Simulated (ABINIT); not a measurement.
Runs of ABINIT 10.8.3 (patched build) on MnAu. It takes space group P4/mmm (No. 123, tetragonal). The conventional cell has a = 3.189 Å, b = 3.189 Å, c = 3.310 Å, α = 90.00°, β = 90.00°, γ = 90.00°. Au (site symmetry 4/mmm) has 8 Mn at 2.80 Å and 4 Au at 3.19 Å as nearest neighbours. Around Mn (site symmetry 4/mmm) lie 8 Au at 2.80 Å and 4 Mn at 3.19 Å. The cell comes from a database or a generator and needn't be the stable form of this composition.

```csv
task,level,potentials or basis,spin,k mesh,cutoff (eV),fine-grid cutoff,most SCF steps,mesh quality,gap on the mesh (eV),pressure (GPa),moment (μB)
single point,PBE,JTH PAW PBE v2.0,"collinear, ferromagnetic start",5 × 5 × 5,707,1306.15 eV,-,coarse,none,-2.2,3.87
single point,PBE,JTH PAW PBE v2.0,"non-collinear, random start",3 × 3 × 3,707,1306.15 eV,80,coarse,none,-4.5,3.56
single point,PBEsol,PseudoDojo NC SR PBEsol v0.4 stringent,"collinear, ferromagnetic start",5 × 5 × 5,1769,-,-,coarse,none,-9.2,3.85
single point,PBE,JTH PAW PBE v2.0,off,5 × 5 × 5,707,1306.15 eV,-,coarse,none,(b),-
single point,PBEsol,PseudoDojo NC SR PBEsol v0.4.1 standard,"collinear, ferromagnetic start",5 × 5 × 5,1306,-,-,coarse,none,-8.4,(a)
single point,PBE,JTH PAW PBE v2.0,"collinear, random start",5 × 5 × 5,707,1306.15 eV,-,coarse,none,-2.2,3.87
```

Alike in all rows: cell as given; smearing fermi-dirac 0.05 eV.

Problem. Estimate the missing entries.

Solution. (a) 3.92; (b) -18.9.

Caveats: all runs use coarse meshes.

A k mesh can miss the band edges, and the runs leave out spin-orbit coupling on Au.

A gap of «none» marks a metal or a gap under the smearing width.

The runs don't all hold the same shells in valence.

Wall-clock times with 2 atoms in the input: PBE single point (4 runs), 23 s to 4.5 min each on one thread of Arm Neoverse V2; PBEsol single point (2 runs), 2 to 3.3 min each on one thread of Intel Xeon Platinum 8488C (Sapphire Rapids). Launch command: `abinit run.abi > log 2>&1`. This isn't a like-for-like benchmark. The hosts were shared with other jobs.
